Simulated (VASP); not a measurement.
# C3N4 (P-43m) in VASP: equation of state, part 2 of 2

VASP 6.6.1. Earlier steps stand in the parts before.

## Step 6: Equation of state, PBE, 6.14 Å³/atom (volume scaled by 1.04)

INCAR reads:

```
SYSTEM = C3N4
PREC = Accurate ; ENCUT = 520
EDIFF = 1E-7 ; ISMEAR = -1
SIGMA = 0.05 ; LREAL = .FALSE.
LASPH = .TRUE. ; NELM = 60
ALGO = Normal ; ISIF = 2
LWAVE = .FALSE. ; LCHARG = .FALSE.
GGA = PE ; NBANDS = 25
```

KPOINTS reads:

```
regular mesh
0
G
  8 8 8
  0 0 0
```

POSCAR reads:

```
C3N4
1.0
    3.5022539665      0.0000000000      0.0000000000
    0.0000000000      3.5022539665      0.0000000000
    0.0000000000      0.0000000000      3.5022539665
N C
4 3
Direct
    0.7543130000      0.2456870000      0.2456870000
    0.2456870000      0.7543130000      0.2456870000
    0.7543130000      0.7543130000      0.7543130000
    0.2456870000      0.2456870000      0.7543130000
    0.0000000000      0.5000000000      0.0000000000
    0.5000000000      0.0000000000      0.0000000000
    0.0000000000      0.0000000000      0.5000000000
```

Potentials or basis: VASP PAW PBE potentials, release 64 (N, C).

On the command line:

```console
$ cat potpaw_PBE.64/N/POTCAR potpaw_PBE.64/C/POTCAR > POTCAR
$ mpirun -np 1 vasp_std > vasp.out
```

OUTCAR:

```text
SYSTEM = C3N4
   PREC = Accurate
   ENCUT = 520
   EDIFF = 1E-7
   ISMEAR = -1
   LREAL = .FALSE.
   LASPH = .TRUE.
   NELM = 60
   ISIF = 2
   GGA = PE

 Found     35 irreducible k-points:

 Following reciprocal coordinates:
            Coordinates               Weight
  0.000000  0.000000  0.000000      1.000000
  0.125000  0.000000  0.000000      6.000000
  0.250000  0.000000  0.000000      6.000000
  0.375000  0.000000  0.000000      6.000000
  0.500000  0.000000  0.000000      3.000000
  0.125000  0.125000  0.000000     12.000000
   k-points           NKPTS =     35   k-points in BZ     NKDIM =     35   number of bands    NBANDS=     25
   number of dos      NEDOS =    301   number of ions     NIONS =      7
   total plane-waves  NPLWV =  21952
   dimension x,y,z NGX =    28 NGY =   28 NGZ =   28
   dimension x,y,z NGXF=    56 NGYF=   56 NGZF=   56
   ions per type =               4   3
   NGX,Y,Z   is equivalent  to a cutoff of  13.29, 13.29, 13.29 a.u.
   NGXF,Y,Z  is equivalent  to a cutoff of  26.58, 26.58, 26.58 a.u.
 SYSTEM =  C3N4
   PREC   = accura    normal or accurate (medium, high low for compatibility)
   ISTART =      0    job   : 0-new  1-cont  2-samecut
   ICHARG =      2    charge: 1-file 2-atom 10-const
   ISPIN  =      1    spin polarized calculation?
   LNONCOLLINEAR =      F non collinear calculations
   LSORBIT =      F    spin-orbit coupling
   LASPH  =      T    aspherical Exc in radial PAW
   ENCUT  =  520.0 eV  38.22 Ry    6.18 a.u.   6.51  6.51  6.51*2*pi/ulx,y,z
   NELM   =     60;   NELMIN=  2; NELMDL= -5     # of ELM steps
   EDIFF  = 0.1E-06   stopping-criterion for ELM
   LREAL  =      F    real-space projection
   EDIFFG = 0.1E-05   stopping-criterion for IOM
   NSW    =      0    number of steps for IOM
   IBRION =     -1    ionic relax: 0-MD 1-quasi-New 2-CG
   NFREE  =      0    steps in history (QN), initial steepest desc. (CG)
   ISIF   =      2    stress and relaxation
   ISYM   =      2    0-nonsym 1-usesym 2-fastsym
   POTIM  = 0.5000    time-step for ionic-motion
   TEBEG  =    0.0;   TEEND  =   0.0 temperature during run
   PSTRESS=    0.0 pullay stress
   NELECT =      32.0000    total number of electrons
   NUPDOWN=      -1.0000    fix difference up-down
   EMIN   =  10.00;   EMAX   =-10.00  energy-range for DOS
   EFERMI =   0.00;   METHOD = LEGACY
   ISMEAR =    -1;   SIGMA  =   0.05  broadening in eV -4-tet -1-fermi 0-gaus
   EFERMI_NEDOS =   21; number of points for ismear=-14 and -15
   IALGO  =     38    algorithm
   IMIX   =      4    mixing-type and parameters
     AMIX     =   0.40;   BMIX     =  1.00
     AMIX_MAG =   1.60;   BMIX_MAG =  1.00
  volume/ion in A,a.u.               =       6.14        41.41
  Fermi-wavevector in a.u.,A,eV,Ry     =   1.484034  2.804418 29.964885  2.202357
  Thomas-Fermi vector in A             =   2.597621
   LORBIT       =      0    0 simple, 1 ext, 2 COOP (PROOUT), +10 PAW based schemes
   GGA     = PE    functional components
   LHFCALC =     F    Hartree Fock is set to
   AEXX    =    0.0000 exact exchange contribution
   IVDW    =     0    specifies the selected vdW correction
   LEPSILON=     F    determine dielectric tensor
   LRPA    =     F    only Hartree local field effects (RPA)
 non-spin polarized calculation
  energy-cutoff  :      520.00
  volume of cell :       42.96
 maximum number of plane-waves:      1189
 NGX is ok and might be reduce to    28
   NGX = 13   NGY = 13   NGZ = 13

 number of electron      32.0000003 magnetization

 Free energy of the ion-electron system (eV)
  ---------------------------------------------------
  ext. energy  EPLUGINS =         0.00000000
  ---------------------------------------------------
  free energy    TOTEN  =       -56.03593384 eV

  energy without entropy =      -56.03593384  energy(sigma->0) =      -56.03593384

 E-fermi :   9.8999     XC(G=0): -12.9146

 val. band max:        8.8074117102   @ k =   0.0000   0.0000   0.0000
 cond. band min:      11.2258047552   @ k =   0.0000   0.0000   0.0000
 fundamental gap:      2.4183930450
 Fermi energy:         9.8998707771

 k-point     1 :       0.0000    0.0000    0.0000
  band No.  band energies     occupation
      1     -15.2944      2.00000
      2      -8.0985      2.00000
      3      -8.0985      2.00000
      4      -8.0985      2.00000
      5      -5.9589      2.00000
      6      -5.9589      2.00000
[... 17 lines left out ...]
     24      16.8433      0.00000
     25      16.8433      0.00000
[... 117 lines left out ...]
      3      -8.6807      2.00000
      4      -8.0139      2.00000
      5      -5.3912      2.00000
      6      -4.7118      2.00000
[... 17 lines left out ...]
     24      17.1766      0.00000
     25      17.3211      0.00000

 [... further k-points ...]
[... 5 lines left out ...]
  --------------------------------------------------------------------------------------
  -------------------------------------------------------------------------------------
  Total       -3.9342432     -3.9342432     -3.9342432     -0.0000000      0.0000000      0.0000000
  in kB     -146.7333653   -146.7333653   -146.7333653     -0.0000000      0.0000000      0.0000000
  external PRESSURE =    -146.7333653 kB  Pullay stress =       0.0000000 kB

 VOLUME and BASIS-vectors are now :
 -----------------------------------------------------------------------------
  energy-cutoff  :      520.00
  volume of cell :       42.96
      direct lattice vectors                 reciprocal lattice vectors
     3.502253967  0.000000000  0.000000000     0.285530407  0.000000000  0.000000000
     0.000000000  3.502253967  0.000000000     0.000000000  0.285530407  0.000000000
     0.000000000  0.000000000  3.502253967     0.000000000  0.000000000  0.285530407

 POSITION                                       TOTAL-FORCE (eV/Angst)
 -----------------------------------------------------------------------------------
      2.64180      0.86046      0.86046         0.134401     -0.134401     -0.134401
      0.86046      2.64180      0.86046        -0.134401      0.134401     -0.134401
      2.64180      2.64180      2.64180         0.134401      0.134401      0.134401
      0.86046      0.86046      2.64180        -0.134401     -0.134401      0.134401
      0.00000      1.75113      0.00000        -0.000000      0.000000     -0.000000
      1.75113      0.00000      0.00000         0.000000      0.000000     -0.000000
      0.00000      0.00000      1.75113         0.000000      0.000000     -0.000000
 -----------------------------------------------------------------------------------
    total drift:                               -0.000000     -0.000000     -0.000000

  FREE ENERGIE OF THE ION-ELECTRON SYSTEM (eV)
  ---------------------------------------------------
  free  energy   TOTEN  =       -56.0359338385 eV

  energy  without entropy=      -56.0359338385  energy(sigma->0) =      -56.03593384
```

Wall time 23 s (1 thread of AMD EPYC 9R45 (Zen 5), shared host); peak memory 0.13 GiB.

What came out:

```yaml
Free_energy: -56.0359 eV
Pressure: -14.7 GPa
Largest_force: 0.233 eV/Å
Band_gap_on_the_k_mesh: 2.42 eV, direct
```

## Step 7: Equation of state, PBE, 6.25 Å³/atom (volume scaled by 1.06)

INCAR reads:

```
SYSTEM = C3N4
PREC = Accurate ; ENCUT = 520
EDIFF = 1E-7 ; ISMEAR = -1
SIGMA = 0.05 ; LREAL = .False.
LASPH = .True. ; NELM = 100
ALGO = Normal ; ISIF = 2
LWAVE = .False. ; LCHARG = .False.
GGA = PE ; NBANDS = 25
```

KPOINTS reads:

```
regular mesh
0
Gamma
  8 8 8
  0 0 0
```

POSCAR: that of step 6 with these lines changed.

```diff
@@ -2,5 +2,5 @@
 1.0
-    3.5022539665      0.0000000000      0.0000000000
-    0.0000000000      3.5022539665      0.0000000000
-    0.0000000000      0.0000000000      3.5022539665
+    3.5245619181      0.0000000000      0.0000000000
+    0.0000000000      3.5245619181      0.0000000000
+    0.0000000000      0.0000000000      3.5245619181
 N C
```

On the command line:

```console
$ cat potpaw_PBE.64/N/POTCAR potpaw_PBE.64/C/POTCAR > POTCAR
$ mpirun -np 1 vasp_std > vasp.out
```

It took 23 s on 1 thread of AMD EPYC 9R45 (Zen 5), shared host; peak memory 0.13 GiB.

Results (log left out):

* Free energy: -55.9457 eV
* Pressure: -20.9 GPa
* Largest force: 0.330 eV/Å
* Band gap on the k mesh: 2.38 eV, direct

## Step 8: Equation of state, PBE

This step only gathers the single runs of the series.

Results:

| Quantity | Value |
| --- | --- |
| Equilibrium volume | 5.90 Å³/atom |
| Bulk modulus at fixed shape and positions | 400 GPa |
| Pressure derivative of the bulk modulus | 4.0 |

Energy against volume, from the lowest point:
```csv
volume (Å³/atom),energy (meV/atom)
5.547,29.85
5.665,12.90
5.783,3.18
5.901,0.00
6.019,2.72
6.137,10.81
6.255,23.70
```

Caveat: the cell was scaled at fixed shape and fractional positions, which overstates the stiffness of a crystal with free parameters, most of all of layers and chains.
